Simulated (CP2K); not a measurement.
Set up this calculation in CP2K 2026.2, as the native input.

```yaml
Task: single point
Functional: PBEsol
Potentials_or_basis: POTENTIAL_UZH Fe GTH-PBE-q16, O GTH-PBE-q6; TZVP-MOLOPT-PBE-GTH basis
Density_cutoff: 8163 eV
k_mesh: 11 × 11 × 11
Occupations: fermi-dirac, width 0.05 eV
Spin: collinear spin, ferromagnetic start
Starting_moments: "[4.5, 0.0] μB"
SCF_solver: diagonalisation with k points
Quickstep_method: GPW
EPS_DEFAULT: 1.0E-10
EPS_SCF: 1.0E-6
MAX_SCF: 150
SCF_GUESS: ATOMIC
k_points_reduced_by_the_point_group: yes
Mesh_centred_on_Gamma: yes
CHOLESKY: OFF
EPS_EIGVAL: 1.0E-7
MIXING_METHOD: PULAY_MIXING
MIXING_ALPHA: 0.4
NBUFFER: 6
NGRIDS: 5
Basis_sets: Fe TZVP-MOLOPT-PBE-GTH-q16, O TZVP-MOLOPT-PBE-GTH-q6
Potentials: Fe GTH-PBE-q16 of POTENTIAL_UZH, O GTH-PBE-q6 of POTENTIAL_UZH
MULTIPLICITY_of_the_start: 5
ADDED_MOS: "[13, 17]"
REL_CUTOFF_Ry: 60 Ry
MIXING_BETA_1/bohr: 1.5 1/bohr
CUTOFF_of_the_grids: 600 Ry
```

The system is FeO (Wuestite).

```
Fe O
1.0
     3.06986    0.00000    0.00000
     1.56698    2.63981    0.00000
     1.56698    0.89210    2.48451
Fe O
1 1
Direct
  0.00000 0.00000 0.00000
  0.50000 0.50000 0.50000
```

The input as run:

feo_scf.inp

```
&GLOBAL
  PROJECT feo_scf
  RUN_TYPE ENERGY_FORCE
  PRINT_LEVEL LOW
&END GLOBAL
&FORCE_EVAL
  METHOD QS
  STRESS_TENSOR ANALYTICAL
  &DFT
    BASIS_SET_FILE_NAME BASIS_MOLOPT_UZH
    POTENTIAL_FILE_NAME POTENTIAL_UZH
    UKS T
    MULTIPLICITY 5
    &MGRID
      CUTOFF 600
      REL_CUTOFF 60
      NGRIDS 5
    &END MGRID
    &QS
      METHOD GPW
      EPS_DEFAULT 1.0E-10
    &END QS
    &KPOINTS
      SCHEME MONKHORST-PACK 11 11 11
      GAMMA_CENTERED T
      SYMMETRY T
      SYMMETRY_BACKEND SPGLIB
    &END KPOINTS
    &SCF
      SCF_GUESS ATOMIC
      EPS_SCF 1.0E-6
      MAX_SCF 150
      ADDED_MOS 13 17
      CHOLESKY OFF
      EPS_EIGVAL 1.0E-7
      &DIAGONALIZATION ON
        ALGORITHM STANDARD
      &END DIAGONALIZATION
      &MIXING ON
        METHOD PULAY_MIXING
        ALPHA 0.4
        BETA 1.5
        NBUFFER 6
      &END MIXING
      &SMEAR ON
        METHOD FERMI_DIRAC
        ELECTRONIC_TEMPERATURE 580.23
      &END SMEAR
    &END SCF
    &XC
      &XC_FUNCTIONAL
        &PBE
          PARAMETRIZATION PBESOL
        &END PBE
      &END XC_FUNCTIONAL
    &END XC
    &PRINT
      &KPOINTS ON
      &END KPOINTS
      &MULLIKEN ON
      &END MULLIKEN
      &MO ON
        ENERGIES T
        OCCUPATION_NUMBERS T
        &EACH
          QS_SCF 0
        &END EACH
        ADD_LAST NUMERIC
      &END MO
      &LOWDIN ON
      &END LOWDIN
      &HIRSHFELD ON
        SHAPE_FUNCTION DENSITY
      &END HIRSHFELD
      &E_DENSITY_CUBE ON
        STRIDE 2
      &END E_DENSITY_CUBE
      &V_HARTREE_CUBE ON
        STRIDE 2
      &END V_HARTREE_CUBE
      &ELF_CUBE ON
        STRIDE 2
      &END ELF_CUBE
    &END PRINT
  &END DFT
  &SUBSYS
    &CELL
      A 3.0698575869 0.0000000000 0.0000000000
      B 1.5669755359 2.6398131134 0.0000000000
      C 1.5669755359 0.8921008064 2.4845058714
      PERIODIC XYZ
    &END CELL
    &COORD
      SCALED
      Fe  0.0000000000 0.0000000000 0.0000000000
      O   0.5000000000 0.5000000000 0.5000000000
    &END COORD
    &KIND Fe
      BASIS_SET TZVP-MOLOPT-PBE-GTH-q16
      POTENTIAL GTH-PBE-q16
      MAGNETIZATION 4.5
    &END KIND
    &KIND O
      BASIS_SET TZVP-MOLOPT-PBE-GTH-q6
      POTENTIAL GTH-PBE-q6
    &END KIND
    &PRINT
      &ATOMIC_COORDINATES ON
      &END ATOMIC_COORDINATES
      &CELL ON
      &END CELL
    &END PRINT
  &END SUBSYS
  &PRINT
    &FORCES ON
    &END FORCES
    &STRESS_TENSOR ON
    &END STRESS_TENSOR
  &END PRINT
&END FORCE_EVAL
```

Potentials or basis: POTENTIAL_UZH Fe GTH-PBE-q16, O GTH-PBE-q6; TZVP-MOLOPT-PBE-GTH basis.

Run with:

```console
$ OMP_NUM_THREADS=1 cp2k.psmp -i feo_scf.inp -o feo_scf.out
```

It gave:

* Pressure: -8.5 GPa
* Net moment: 4.00 μB per cell
* Absolute moment: 4.01 μB per cell
* Site moments: Fe +3.77; O +0.23 μB
* Mulliken charges: Fe +1.32; O -1.32 e
* Hirshfeld charges: Fe +0.23; O -0.23 e

Caveat: Mulliken charges move with the basis; the potentials were made for another functional, which shifts forces and pressure; the basis of atomic orbitals isn't converged, which shifts pressures, moduli and gaps; a cell with one magnetic atom can't hold antiferromagnetic order, which such compounds often take.

It took 3 min on 1 thread of Intel(R) Xeon(R) 6975P-C (Granite Rapids) (shared host), peak memory 0.47 GiB.
